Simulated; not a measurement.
## Zr2Cu: strain energy, fitted

Zr2Cu, I4/mmm, a = 3.231 Å, c = 11.203 Å. The structure is a COD entry; whether it is the stable form wasn't checked. The program: PBE, PAW, 420 eV, Γ-centred 12×12×4 mesh on 6 atoms, Gaussian smearing 0.10 eV; no spin polarisation. Series: equal strain along all axes, cell held, atoms relaxed; x is the strain in per cent. y is the free energy over the unstrained cell, V0 = 19.491 Å³/atom.

| x (%) | y (meV/atom) |
| --- | --- |
| -6.0 | 256.77 |
| -4.0 | 107.38 |
| -2.0 | 25.20 |
| 0.0 | 0.00 |
| 2.0 | ? |
| 4.0 | 84.98 |
| 6.0 | 180.01 |

**Question.** Fit y = c2 x² + c3 x³ to the other rows, turn c2 into a modulus, and predict the missing energy.

**Answer.** Least squares on the rows shown. y = 6.0567 x² − 0.17743 x³. In eV per unit strain² c2 is 60.57; the stiffness is B for this strain (E = 9/2 B V0 ε², shape held): 2 × 60.57 × 160.2 / (9 × 19.491) = 111 GPa. At x = 2.0 the fit asked for gives 22.81 meV/atom. The run gave 22.61 meV/atom, so the fit is 0.20 meV/atom too high, within the rms miss on the fitted rows (0.56 meV/atom).

Wall times with 6 atoms in the input, where recorded: PBE single point, 7.6 s; PBE relaxation (6 runs), 40 to 70 s each. They ran on one thread (processor not recorded). The times give a sense of scale, and aren't a controlled comparison. The program was a development build.
